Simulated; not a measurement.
## ThSi2Au2: levels along high-symmetry lines

```
Th Si Au
1.0
    -2.14750    2.14750    5.17350
     2.14750   -2.14750    5.17350
     2.14750    2.14750   -5.17350
Th Si Au
1 2 2
Direct
  0.00000 0.00000 0.00000
  0.37500 0.37500 0.00000
  0.62500 0.62500 0.00000
  0.75000 0.25000 0.50000
  0.25000 0.75000 0.50000
```

Atoms are numbered in the order listed.

The cell comes from COD entry 1510462, which wasn't checked; take it as a given geometry. Its inner coordinates are ideal values, not refined ones.

Spin–orbit coupling is left out, though it moves levels of the heavy atoms by tenths of an eV or more.

Method: DFT, PBE, all-electron LAPW, scalar-relativistic.

Numerical set-up: a Γ-centred 9×9×11 k mesh, Fermi–Dirac smearing of 0.05 eV, basis error target 1 meV/atom, no spin polarisation; this mesh doesn't keep the crystal's whole symmetry, which leaves small spurious terms.

Points in fractions of the reciprocal vectors of this cell: Γ (0, 0, 0), X (0, 0, 0.5), P (0.25, 0.25, 0.25), N (0, 0.5, 0), M (0.5, 0.5, -0.5), S (0.293, 0.707, -0.293), S0 (-0.293, 0.293, 0.293). The path joins them by straight lines in the order Γ–X–P–N–Γ–M–S–S0–Γ; legs that retrace an earlier one aren't tabulated. Energies are in eV from the Fermi level.

(1) Metal or insulator at this level of theory?

(2) Tabulate bands 75 to 80, counted from the lowest band of the run, along the path.

Answers

(1) No gap opens: metallic or semimetallic.

(2) 
```tsv
k (1/Å)	point	band 75	band 76	band 77	band 78	band 79	band 80
0.00	Γ	-3.01	-1.88	-0.30	-0.28	-0.28	1.40
0.26		-2.65	-1.97	-1.14	0.16	0.65	1.40
0.52		-2.43	-2.05	-1.68	0.94	1.22	1.29
0.78		-2.85	-2.16	-2.05	0.50	0.81	1.31
1.03	X	-3.03	-3.01	-2.29	0.52	0.83	1.23
1.11		-3.05	-2.95	-2.31	0.49	0.85	1.22
1.19		-3.07	-2.86	-2.38	0.41	0.90	1.19
1.26		-3.08	-2.74	-2.48	0.33	0.97	1.13
1.34	P	-3.08	-2.60	-2.60	0.30	1.05	1.05
1.52		-2.81	-2.58	-2.41	0.34	1.02	1.03
1.70		-2.03	-2.00	-1.69	0.17	0.98	1.25
1.89		-1.83	-0.92	-0.75	-0.05	1.01	1.31
2.07	N	-1.84	-0.53	-0.13	0.24	1.06	1.27
2.27		-1.77	-1.41	-0.24	0.45	0.92	1.42
2.47		-1.97	-1.81	-0.77	-0.04	1.04	1.42
2.66		-2.47	-1.92	-0.52	-0.33	0.31	1.41
2.86	Γ	-3.01	-1.88	-0.30	-0.28	-0.28	1.40
3.01		-2.94	-1.78	-0.20	-0.14	-0.14	1.41
3.17		-2.75	-1.60	0.09	0.24	0.24	1.43
3.32		-1.92	-1.47	0.45	0.71	0.71	1.01
3.47	M	-1.43	-1.26	0.47	0.62	0.97	0.97
3.62		-1.27	-0.93	0.34	0.53	0.74	0.88
3.77		-1.26	-0.38	-0.30	0.34	0.66	0.89
3.92		-1.58	-1.06	0.04	0.51	0.86	0.88
4.07	S	-1.81	-1.79	0.39	0.48	1.03	1.13
4.24		-1.82	-1.13	0.25	0.33	0.97	1.31
4.40		-1.84	-0.53	-0.13	0.24	1.06	1.27
4.57		-1.82	-1.13	0.25	0.33	0.97	1.31
4.73	S0	-1.81	-1.79	0.39	0.48	1.03	1.13
4.95		-2.48	-1.66	-0.45	0.79	1.30	1.40
5.16		-2.41	-1.39	-1.25	0.23	1.25	1.45
5.37		-2.34	-2.02	-0.65	-0.30	0.42	1.41
5.59	Γ	-3.01	-1.88	-0.30	-0.28	-0.28	1.40
```

The run behind this (5 atoms in its input) needed 6.3 min (wall time) on 2 threads (processor not recorded). The program was a development build.
